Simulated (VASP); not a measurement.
GaN:

```xyz
4
Lattice="0.2887 -2.2910 -1.9852 0.0010 2.3727 -2.0668 4.0958 -0.2877 -0.2897" Properties=species:S:1:pos:R:3 pbc="T T T"
Ga    2.1863   -0.1018   -2.1661
Ga    0.0073    2.3644   -2.0668
N     4.2299   -0.2532   -2.3113
N     2.3475   -2.4214   -2.1392
```

The cell comes from a database or a generator and needn't be the stable form of this composition.

The cell isn't the ideal one: cell sheared at random, sigma 0.1, atoms nudged by 0.01 Å.

| Quantity | Value |
| --- | --- |
| Program | VASP 6.6.1 |
| Task | relaxation of cell and atoms |
| Functional | r2SCAN |
| Potentials or basis | VASP PAW PBE potentials, release 64 (Ga_d, N) |
| Cutoff | 600 eV |
| k mesh | 7 × 7 × 5 |
| Occupations | gaussian, width 0.05 eV |
| Spin | no spin polarisation |

At the start: pressure 4.8 GPa; volume 9.58 Å³/atom.

Question: How do energy, volume and symmetry change on relaxing?

Answer: Over 15 steps the energy falls by 324.7 meV/atom and the volume is 9.41 Å³/atom (-1.7 %); space group Fm-3m (No. 225, to 0.05 Å).

Step by step:
```tsv
step	energy change (eV)	largest force (eV/Å)	pressure (GPa)	volume (Å³)
1	0.0000	0.2081	4.77	38.32
2	-1.0021	0.0993	-7.27	39.30
3	-1.0691	0.1277	-5.89	39.19
4	-1.2376	0.0428	2.81	37.40
5	-1.2413	0.0447	1.54	37.61
6	-1.2884	0.0380	-0.54	37.78
7	-1.2894	0.0414	-0.76	37.80
8	-1.2982	0.0441	0.45	37.59
9	-1.2982	0.0432	0.36	37.60
10	-1.2986	0.0309	-0.31	37.70
11	-1.2986	0.0336	-0.16	37.68
12	-1.2986	0.0324	-0.27	37.69
13	-1.2988	0.0222	0.13	37.64
14	-1.2988	0.0204	0.18	37.64
15	-1.2989	0.0091	-0.04	37.66
```

Final structure:
```
Ga N
1.0
    -0.00051   -2.11374   -2.10995
     0.00578    2.11085   -2.11471
     4.22015   -0.00524    0.00352
Ga N
2 2
Direct
  0.50029 0.49978 0.49997
  0.00040 0.99972 0.00004
  0.49964 0.50024 0.99997
  0.99967 0.00026 0.50002
```

Caveat: the PAW data sets were made with another functional, which shifts forces and pressure a little.

Time and hardware: the r2SCAN cell relaxation behind this (4 atoms in its input) took 25 min of wall time on one MPI rank of Intel Xeon 6975P-C (Granite Rapids). The command was `mpirun -np 1 vasp_std > vasp.out`. The host was shared with other jobs.
